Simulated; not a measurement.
Calculated 27Al NMR of the central transition for CaAl2SiO6

Cell: a Materials Project structure (computed, not necessarily an observed phase), atoms as given.

Space group P2/c (No. 13); a = 5.3343, b = 8.7513, c = 9.6969 Å, β = 105.37°.

```csv
site,Wyckoff,site symmetry,x,y,z
Ca1,2e,2,0.0000,0.9367,0.7500
Ca2,2f,2,0.5000,0.4420,0.2500
Al5,4g,1,0.1761,0.6537,0.9663
Al9,2e,2,0.0000,0.3472,0.7500
Al10,2f,2,0.5000,0.8392,0.2500
Si,4g,1,0.6737,0.1521,0.4578
O17,4g,1,0.7626,0.1576,0.6358
O18,4g,1,0.6943,0.9873,0.3822
O19,4g,1,0.3822,0.2248,0.3958
O20,4g,1,0.2676,0.6771,0.1541
O21,4g,1,0.1959,0.4803,0.8831
O22,4g,1,0.8675,0.7369,0.8944
```

One atom of each set is listed.

All values are calculated (DFT, r2SCAN, plane waves and PAW, scalar-relativistic, 500 eV cutoff, Γ-centred 4×3×3 k-points, Fermi–Dirac smearing 0.02 eV), not measured.

27Al has I = 5/2 and Q = 146.6 mb (Pyykkö 2018); at 14.1 T its Larmor frequency is ν₀ = 156.6 MHz. Only the quadrupole interaction is simulated: positions count from each site's isotropic chemical shift, and J coupling is left out, as are shift anisotropy and dipolar coupling, which fast spinning averages.

Q: Give C_Q, η, the quadrupolar product P_Q = |C_Q|(1 + η²/3)^½, the second-order isotropic shift and the breadth of the pattern (fast magic-angle spinning) for each Al site.

A: 

```csv
site,first shell,C_Q (MHz),η,P_Q (MHz),δ_QIS (ppm),breadth (kHz)
Al5,4 O at 1.74–1.79 Å,-9.49,0.44,9.79,-23.5,8.52
Al9,6 O at 1.84–2.20 Å,5.51,0.51,5.75,-8.08,2.94
Al10,6 O at 1.92–2.00 Å,4.18,0.19,4.20,-4.32,1.52
```

δ_QIS = −(ν_Q²/30ν₀²)[I(I+1) − 3/4](1 + η²/3) × 10⁶ ppm with ν_Q = 3|C_Q|/[2I(2I−1)]; it falls as 1/B₀² in ppm, and the breadth as 1/B₀ in kHz.

At this cell the r2SCAN pressure is -6 GPa, so with r2SCAN the cell would shrink if it were relaxed. The entry's cell may itself be off. The largest force is 0.4 eV/Å, so the atoms aren't at the calculated equilibrium and relaxing them would move these values. With these PAW files V_zz is typically within 2 to 3 % of all-electron values, but misses above 10 % occur on Al.

The run behind this (40 atoms in its input) needed 3.5 min of wall time on one thread of Arm Neoverse V2. The command was `dft run input.yaml --threads 1 --pin off --max-ram 3072MiB --backend cpu --events-out ev --progress --plain --runs-dir out`. The host was shared, and the program was a development build.
